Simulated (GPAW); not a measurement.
Crystal: LiCl.

```
CELL_PARAMETERS angstrom
0.00000 2.56477 2.56477
2.56477 0.00000 2.56477
2.56477 2.56477 0.00000
ATOMIC_POSITIONS crystal
Cl 0.50000 0.50000 0.50000
Li 0.00000 0.00000 0.00000
```

```yaml
Program: GPAW 26.7.0
Task: relaxation of cell and atoms
Functional: BLYP
Dispersion: D3(BJ)
Potentials_or_basis: PAW data sets generated in the run's folder for this functional
Cutoff: 800 eV
Basis: pw
k_mesh: 9 × 9 × 9
Occupations: fermi-dirac, width 0.05 eV
Spin: no spin polarisation
```

At the start: pressure -3.1 GPa; volume 16.87 Å³/atom.

**Question.** How do energy, volume and symmetry change on relaxing?

**Answer.** Over 7 steps the energy falls by 14.4 meV/atom and the volume is 15.50 Å³/atom (-8.1 %); space group Fm-3m (No. 225, to 0.05 Å).

The path:
```tsv
step	energy change (eV)	largest force (eV/Å)	pressure (GPa)	volume (Å³)
1	0.0000	0.0000	-3.05	33.74
2	-0.0030	0.0000	-2.92	33.58
3	-0.0084	0.0000	-2.64	33.27
4	-0.0151	0.0000	-2.22	32.82
5	-0.0217	0.0000	-1.66	32.27
6	-0.0267	0.0000	-0.96	31.65
7	-0.0289	0.0000	-0.14	30.99
```

Final structure:
```
CELL_PARAMETERS angstrom
0.00000 2.49313 2.49313
2.49313 0.00000 2.49313
2.49313 2.49313 0.00000
ATOMIC_POSITIONS crystal
Cl 0.50000 0.50000 0.50000
Li 0.00000 0.00000 0.00000
```

Caveat: the real-space grid changes only in steps as the cell moves.

Cost: the BLYP+D3(BJ) cell relaxation behind this (2 atoms in its input) took 81 s on one thread of Intel Xeon Platinum 8259CL (Skylake/Cascade Lake). The host was shared with other jobs, which can slow a run.
